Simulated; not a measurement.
**Structure relaxation of YTiGe**

All numbers below come from an electronic-structure code, DFT PBE, scalar-relativistic, plane waves, PAW.

The start is a database structure of YTiGe, space group P4/nmm (No. 129).

The final relaxation ran on this input, with the default PAW datasets:

```yaml
crystal:
  lattice:
    - [4.0529226632, 0.0, 0.0]
    - [0.0, 4.0529226632, 0.0]
    - [0.0, 0.0, 7.7217771227]
  atoms:
    - { symbol: "Y", position: [0.5, 0.0, 0.6585006987] }
    - { symbol: "Y", position: [0.0, 0.5, 0.3414993013] }
    - { symbol: Ti, position: [0.0, 0.0, 0.0] }
    - { symbol: Ti, position: [0.5, 0.5, 0.0] }
    - { symbol: Ge, position: [0.5, 0.0, 0.2425260683] }
    - { symbol: Ge, position: [0.0, 0.5, 0.7574739317] }
basis:
  ecutwfc: 420
kpoints:
  mp_grid: { grid: [10, 10, 6] }
hamiltonian:
  xc: pbe
scf:
  occupations: { method: gaussian, width: 0.1 }
output:
  forces: true
  stress: true
  eigenvalues: true
  write_density: true
  write_potential: true
  elf: true
  volumetric_format: npy
relax:
  adjacent_minimum: "off"
  f_tol: 0.01
  max_steps: 80
  cell: { stress_tol: 0.05 }
```

Launched as:

```bash
dft run input.yaml --threads 1 --pin off --max-ram 2560MiB --backend cpu --events-out ev --progress --plain --runs-dir out
```

The run took 3.3 min on 1 thread of Arm Neoverse V1 (shared host), peak memory 0.64 GiB.

End of the output:

```
SCF converged after 6 iterations
Free energy (F): -21290.943323 eV
Harris-Foulkes:  -21290.943323 eV  (|F-HF|=1.82e-11)
Internal energy: -21290.914902 eV  (E = F + TS)
E sigma→0 (E₀):  -21290.929112 eV
Entropy (-TS):   -0.028421 eV (-4.737 meV/atom)
Fermi energy:    11.652605 eV
--- Per-component energies (eV) ---
  E_band       = -728.757211
  E_kinetic    = 1381.093977
  E_local      = -7928.756922  (includes V_loc(G=0)·N_el)
  E_nonlocal   = 953.248586
  E_hartree    = 3358.298812
  E_xc         = -695.641805
  E_vxc        = -775.253874  (∫ρ·V_xc dr)
  E_paw        = -11786.445068  (= ΣΔE_a)
  E_vpaw       = -1075.687585  (= ΣTr[D̂ρ^β])
  E_aug_tail   = 0.000913  (compensation charges beyond the density's cutoff)
  E_ewald      = -6572.713394
  E_smearing   = -0.028421  (= −TS)
  E_closure    =  0.000000  (closes the sum)
  Σ components = -21290.943323   (vs F -21290.943323, Δ=0.00e0)
--- Forces (eV/Å), atoms counted from 1 ---
  atom   1  Y      0.00000000     0.00000000     0.00308819
  atom   2  Y      0.00000000     0.00000000    -0.00308819
  atom   3  Ti     0.00000000     0.00000000     0.00000000
  atom   4  Ti     0.00000000     0.00000000     0.00000000
  atom   5  Ge     0.00000000     0.00000000     0.00152303
  atom   6  Ge     0.00000000     0.00000000    -0.00152303
  max |Σ_I F_I| component: 6.94e-17 eV/Å
--- Stress (GPa, compression-positive) ---
        0.026676       0.000000       0.000000
        0.000000       0.026676       0.000000
        0.000000       0.000000      -0.013833
  P = ⅓ Tr σ = 0.0132 GPa (0.132 kbar)
--- Relaxed structure (4 steps of the walk, 4 accepted, 1 SCFs on fresh bases) ---
  F+E_penalty+E_count = -21290.94332274 eV   max|allowed force component| = 3.088e-3 eV/Å   (the final SCF, on the basis selected at the relaxed cell)
  cell:  # Å, volume = 126.7251 Å³
    - [4.062104, 0.000000, 0.0]
    - [0.000000, 4.062104, 0.0]
    - [0.0, 0.0, 7.679993]
  atoms:
    - { symbol: Y, position: [0.5, 0.000000, 0.657354] }
    - { symbol: Y, position: [0.000000, 0.5, 0.342646] }
    - { symbol: Ti, position: [0.000000, 0.000000, 0.000000] }
    - { symbol: Ti, position: [0.5, 0.5, 0.000000] }
    - { symbol: Ge, position: [0.5, 0.000000, 0.243205] }
    - { symbol: Ge, position: [0.000000, 0.5, 0.756795] }
```

Total energies depend on the potentials used, so only differences within one code and one set of settings carry meaning.

The result has space group P4/nmm (No. 129). Y has 4 Ge at 2.97 Å, 1 Ge at 3.18 Å and 4 Ti at 3.32 Å (next Y at 3.75 Å); around Ti lie 4 Ge at 2.76 Å, 4 Ti at 2.87 Å and 4 Y at 3.32 Å; around Ge lie 4 Ti at 2.76 Å, 4 Y at 2.97 Å and 1 Y at 3.18 Å.

Against the elements it lies at -0.72 eV/atom. Formation energies are uncorrected and refer to the elements' standard structures at the same level.

For metals, differences of a few meV/atom aren't resolved.

A structure relaxed within its symmetry needn't be a true minimum.